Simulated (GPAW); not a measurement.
Here is a GPAW 26.7.0 calculation.

File run.py:

```python
from ase import Atoms
from ase.calculators.mixing import SumCalculator
from ase.filters import FrechetCellFilter
from ase.io import write
from ase.optimize import BFGS
from dftd3.ase import DFTD3
from gpaw import GPAW, PW, setup_paths

setup_paths.insert(0, '.')

atoms = Atoms(['Cl', 'Li'],
              cell=[[0.0, 2.56477, 2.56477],
                    [2.56477, 0.0, 2.56477],
                    [2.56477, 2.56477, 0.0]],
              scaled_positions=[[0.5, 0.5, 0.5],
                                [0.0, 0.0, 0.0]],
              pbc=True)

calc = GPAW(mode=PW(800),
            xc='PBEsol',
            kpts={'size': (9, 9, 9), 'gamma': True},
            occupations={'name': 'fermi-dirac', 'width': 0.05},
            nbands=11,
            convergence={'density': 1e-05, 'forces': 0.0001},
            maxiter=150,
            txt='gpaw.txt')
atoms.calc = SumCalculator([calc, DFTD3(damping='d3bj', params_tweaks=dict(method='pbesol', atm=True))])
opt = BFGS(FrechetCellFilter(atoms), trajectory='relax.traj', logfile='-')
done = opt.run(fmax=0.02, steps=60)
calc.write('gs.gpw')
write('result.traj', atoms)
print('Converged:', done)
print('Cell:', atoms.cell.cellpar().round(4))
print('Volume:', round(atoms.get_volume(), 4))
print(atoms.get_scaled_positions().round(5))
```

Potentials or basis: PAW data sets generated in the run's folder for this functional, pw.

The run is started by

```console
$ gpaw-setup -f PBEsol Cl Li
$ OMP_NUM_THREADS=1 python run.py
```

(1) Estimate the relaxed volume.

(2) Predict the relaxed cell.

Answers

(1) 15.56 Å³/atom.

(2) a = 3.530 Å, b = 3.530 Å, c = 3.530 Å, α = 60.00°, β = 60.00°, γ = 60.00°.

Caveat: the real-space grid changes only in steps as the cell moves.

Time and hardware: the GPAW run behind this (2 atoms in its input) needed 25 s on one thread of Intel Xeon 6975P-C (Granite Rapids). The host was shared with other jobs, which can slow a run.
